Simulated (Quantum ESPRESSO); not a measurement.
SnS2 (Berndtite-2T), 3 atoms in the cell. The structure is trigonal, space group P-3m1 (No. 164). Conventional cell: a = 3.639 Å, b = 3.639 Å, c = 5.868 Å, α = 90.00°, β = 90.00°, γ = 120.00°. Sn (site symmetry -3m) is surrounded by 6 S at 2.56 Å. S (site symmetry 3m) has 3 Sn at 2.56 Å as nearest neighbours. 

| Quantity | Value |
| --- | --- |
| Program | Quantum ESPRESSO 7.5 |
| Task | phonons |
| Functional | PBEsol |
| Potentials or basis | PseudoDojo 0.4.1 SR PBEsol standard |
| Cutoff | 980 eV |
| Density cutoff | 3918 eV |
| k mesh | 6 × 6 × 4, shifted |
| Occupations | fermi-dirac, width 0.05 eV |
| Spin | no spin polarisation |
| Mixing beta | 0.5 |
| Most SCF iterations | 120 |
| SCF threshold | 6e-10 Ry |

Potentials or basis: PseudoDojo 0.4.1 SR PBEsol standard.

Run with:

```bash
$ OMP_NUM_THREADS=1 pw.x -in pw.in > pw.out
$ OMP_NUM_THREADS=1 pw.x -in relax.in > relax.out
$ OMP_NUM_THREADS=1 pw.x -in scf2.in > scf2.out
$ OMP_NUM_THREADS=1 ph.x -in ph.in > ph.out
$ OMP_NUM_THREADS=1 dynmat.x -in dynmat.in > dynmat.out
$ OMP_NUM_THREADS=1 dynmat.x -in dynmat_lo.in > dynmat_lo.out
```

Hardware: 1 thread of Intel(R) Xeon(R) Platinum 8488C (Sapphire Rapids) (shared host).

Problem. How long does it take, and how much memory?

Solution. Wall time 14 min on 1 thread of Intel(R) Xeon(R) Platinum 8488C (Sapphire Rapids), on a shared host, peak memory 0.1 GiB. Counts: scf iterations 117, k pools 1, bands 20, ion steps 15, k points 20, g dense 37493.
